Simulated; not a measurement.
## InGa3N4 at several levels of theory

Method: plane-wave DFT with PAW. The atoms stay where they are, in a cell that isn't relaxed at these levels; pressure is positive in compression.

```yaml
crystal:
  lattice:
    - [3.30561, 0.00000, 0.00000]
    - [-1.65280, 2.86274, 0.00000]
    - [0.00000, 0.00000, 10.82516]
  atoms:
    - { symbol: In, position: [0.00000, 0.00000, 0.99853] }
    - { symbol: Ga, position: [0.66667, 0.33333, 0.25949] }
    - { symbol: Ga, position: [0.66667, 0.33333, 0.73801] }
    - { symbol: Ga, position: [0.00000, 0.00000, 0.49822] }
    - { symbol: N, position: [0.66667, 0.33333, 0.07996] }
    - { symbol: N, position: [0.66667, 0.33333, 0.55597] }
    - { symbol: N, position: [0.00000, 0.00000, 0.31644] }
    - { symbol: N, position: [0.00000, 0.00000, 0.79518] }
```

```
occupation rule : Gaussian smearing, 0.02 eV
spin treatment  : unpolarised
```

| functional | mesh | cutoff (eV) | gap on mesh (eV) | P (GPa) | largest force (eV/Å) |
| --- | --- | --- | --- | --- | --- |
| PBE | 12×12×4 | 420 | 0.59 | -0.1 | 0.061 |
| LDA | 12×12×4 | 420 | 0.59 | -10.2 | 0.148 |
| PBEsol | 12×12×4 | 420 | 0.54 | -5.6 | 0.099 |
| r2SCAN | 12×12×4 | 500 | 0.92 | -5.5 | 0.117 |

Rough cost on one shared core, as a multiple of the first run's: LDA 1.2, PBEsol 1, r2SCAN 2.

Cost: 4 runs of about 5.7 core-minutes in all, on Intel Xeon Processor @ 2.50GHz (Skylake/Cascade Lake) (shared hosts).